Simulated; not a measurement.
**Polymorphs of Sr2Bi**

All numbers below come from DFT PBE, scalar-relativistic, plane waves, PAW. All cells share a 420 eV cutoff and Γ-centred k meshes spaced at most 0.3 Å⁻¹ (0.19 for metals, 2π included).

Temperature and zero-point effects are left out. Only the structures computed here compete, so a lower one can exist. For metals, differences of a few meV/atom aren't resolved. Spin–orbit coupling is left out. No run is spin-polarised.

```csv
#,started from,space group,atoms,V (Å³/atom),ΔE (meV/atom),gap on mesh (eV)
1,database cell,I4/mmm (No. 139),6,40.0,0,0.00
2,"anti-CaC2 type, changed",I4/mmm (No. 139),3,42.4,214,0.00
3,sites of a reported Li2Pt cell,P6/mmm (No. 191),3,38.8,572,0.00
4,cubic Laves (C15) type,Fd-3m (No. 227),6,39.6,754,0.00
```

The lowest structure: Space group I4/mmm (No. 139), tetragonal, a = 5.143 Å, c = 18.134 Å. Around Sr on Wyckoff site c (2 atoms of the primitive cell) lie 4 Bi at 3.56 Å, 4 Sr at 3.64 Å and 4 Sr at 4.11 Å; around Sr on Wyckoff site e (2 atoms of the primitive cell) lie 1 Bi at 3.40 Å and 4 Bi at 3.71 Å (next Sr at 4.11 Å); Bi is coordinated by 9 Sr at 3.40–3.71 Å. Its energy against the elements is -0.77 eV/atom. Formation energies are uncorrected and refer to the lowest elemental structures computed at the same level.

Space group I4/mmm (No. 139). a = 5.143 Å, b = 5.143 Å, c = 18.134 Å, α = 90.00°, β = 90.00°, γ = 90.00°
```csv
atom,site,symmetry,x,y,z
Sr,4c,mmm.,0.0000,0.5000,0.0000
Sr,4e,4mm,0.0000,0.0000,0.3229
Bi,4e,4mm,0.0000,0.0000,0.1354
```

The second: Space group I4/mmm (No. 139), tetragonal, a = 4.344 Å, c = 13.475 Å. Sr is coordinated by 1 Sr at 3.50 Å and 4 Bi at 3.54 Å; Bi has 8 Sr at 3.54 Å.

Time and hardware: 10 of the runs behind this took 2.9 s to 2.8 min of wall time each (median 36 s), on 1 to 4 threads of Arm Neoverse V1 or Intel Xeon 6975P-C (Granite Rapids), where recorded. Launch command of the longest: `dft run input.yaml --threads 1 --pin off --max-ram 2560MiB --backend cpu --events-out ev --progress --plain --runs-dir out`. Some hosts were shared, so the times are rough. The program was a development build.
